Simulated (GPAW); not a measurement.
TePb:

```xyz
2
Lattice="0.0000 3.2310 3.2310 3.2310 0.0000 3.2310 3.2310 3.2310 0.0000" Properties=species:S:1:pos:R:3 pbc="T T T"
Pb    0.0000    0.0000    0.0000
Te    3.2310    3.2310    3.2310
```

```yaml
Program: GPAW 26.7.0
Task: relaxation of cell and atoms
Functional: PBEsol
Dispersion: D3
Potentials_or_basis: PAW data sets generated in the run's folder for this functional
Cutoff: 600 eV
Basis: pw
k_mesh: 7 × 7 × 7
Occupations: fermi-dirac, width 0.05 eV
Spin: no spin polarisation
```

At the start: pressure -1.6 GPa; volume 33.73 Å³/atom.

**Question.** How do energy, volume and symmetry change on relaxing?

**Answer.** Over 3 steps the energy falls by 6.0 meV/atom and the volume is 32.50 Å³/atom (-3.7 %); space group Fm-3m (No. 225, to 0.05 Å).

The path:
| step | energy change (eV) | largest force (eV/Å) | pressure (GPa) | volume (Å³) |
| --- | --- | --- | --- | --- |
| 1 | 0.0000 | 0.0000 | -1.58 | 67.46 |
| 2 | -0.0043 | 0.0000 | -1.29 | 66.98 |
| 3 | -0.0120 | 0.0000 | 0.07 | 64.99 |

Final structure:
```yaml
crystal:
  lattice:
    - [0.00000, 3.19110, 3.19110]
    - [3.19110, 0.00000, 3.19110]
    - [3.19110, 3.19110, 0.00000]
  atoms:
    - { symbol: Pb, position: [0.00000, 0.00000, 0.00000] }
    - { symbol: Te, position: [0.50000, 0.50000, 0.50000] }
```

Caveat: the real-space grid changes only in steps as the cell moves.

Time and hardware: the PBEsol+D3 cell relaxation behind this (2 atoms in its input) took 61 s (wall time) on one thread of Arm Neoverse V1. The host was shared, so the time is rough.
